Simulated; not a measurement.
**Li3In: what symmetry allows forces and stress to be**

```
Li In
1.0
     0.00000    3.29347    3.29347
     3.29347    0.00000    3.29347
     3.29347    3.29347    0.00000
Li In
3 1
Cartesian
  2.0217 1.6467 1.6467
  4.9402 4.9402 4.9402
  3.2935 3.2935 3.2935
  0.0000 0.0000 0.0000
```

Method: DFT PBE, scalar-relativistic, plane waves, PAW.

Plane waves to 420 eV, a k mesh through Γ of 10×10×10 on the computed 4-atom cell and Gaussian smearing (0.10 eV); no spin polarisation.

This distorted cell has space group Imm2, with 4 operations.

Q: Without a calculation: in which directions can each atom feel a force?

A: A force must be left unchanged by every operation that keeps its atom in place, so it lies in the space that those operations leave fixed. Atoms that the group maps onto each other feel forces of one size.
```csv
atom,site symmetry,operations at the site,equivalent to atom,allowed force (Cartesian)
Li1,mm2,4,1,"along (1.00, 0.00, 0.00)"
Li2,mm2,4,2,"along (1.00, 0.00, 0.00)"
Li3,mm2,4,3,"along (1.00, 0.00, 0.00)"
In4,mm2,4,4,"along (1.00, 0.00, 0.00)"
```

That leaves 4 independent force components of 12, tied by 1 condition that the forces sum to zero, so 3 remain. A relaxation in this cell that keeps the symmetry moves the atoms in these directions alone.

Q: And the stress tensor?

A: It must be invariant under the point group, which leaves 3 independent components: xz, xy vanish; yy = zz.

Q: Do the computed values obey this?

A: Yes. Forces (eV/Å):
```
Li1 -0.899  0.000  0.000
Li2  0.094  0.000  0.000
Li3  0.286  0.000  0.000
In4  0.519  0.000  0.000
```

Stress (GPa, compression positive, xx yy zz yz xz xy): 1.00 1.73 1.73 -0.92 0.00 0.00. The program imposes the same operations on density, forces and stress, so this confirms the analysis and is no independent test of the calculation.

Timing: the PBE single point behind this (4 atoms in its input) took 17 s on one thread (processor not recorded). The program was a development build.
